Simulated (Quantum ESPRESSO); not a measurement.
**RuN under changes of volume**

One of the cells (11.886 Å³/atom); the others are scaled copies at fixed shape and fractional positions:

```xyz
2
Lattice="0.0000 2.2821 2.2821 2.2821 0.0000 2.2821 2.2821 2.2821 0.0000" Properties=species:S:1:pos:R:3 pbc="T T T"
Ru    0.0000    0.0000    0.0000
N     1.1411    1.1411    1.1411
```

The cell comes from a database or a generator and needn't be the stable form of this composition.

- Program: Quantum ESPRESSO 7.5
- Functional: PBE
- Potentials or basis: SSSP 1.3 efficiency PBE
- Cutoff: 816 eV
- Density cutoff: 6531 eV
- k mesh: 10 × 10 × 10
- Occupations: fermi-dirac, width 0.05 eV
- Spin: no spin polarisation

```tsv
volume (Å³/atom)	energy over the lowest point (meV/atom)	pressure (GPa)
11.173	?	?
11.410	7.50	7.7
11.648	0.00	1.9
11.886	0.73	-3.4
12.123	8.83	-8.1
12.361	23.49	-12.2
12.599	44.02	-15.9
```

Problem. What does the run at 11.173 Å³/atom give?

Solution. Energy over the lowest point 24.28 meV/atom; pressure 14.3 GPa.

Worked out: A Birch-Murnaghan fit of order 3 (a polynomial in V^(-2/3)) to the other rows has its minimum at 11.74 Å³/atom with B0 = V·E''(V) = 262 GPa and B' = 4.7. It gives 24.20 meV/atom at 11.173 Å³/atom, against the run's 24.28, and -dE/dV = 14.6 GPa, against 14.3.

Energies are extrapolated to zero smearing.

Run times: 7 timed runs behind this (PBE single point; inputs of 2 atoms) took 14 to 16 s of wall time each (median 14 s), on one thread of Arm Neoverse V1. Launch command: `OMP_NUM_THREADS=1 pw.x -in pw.in > pw.out`. The hosts were shared with other jobs.
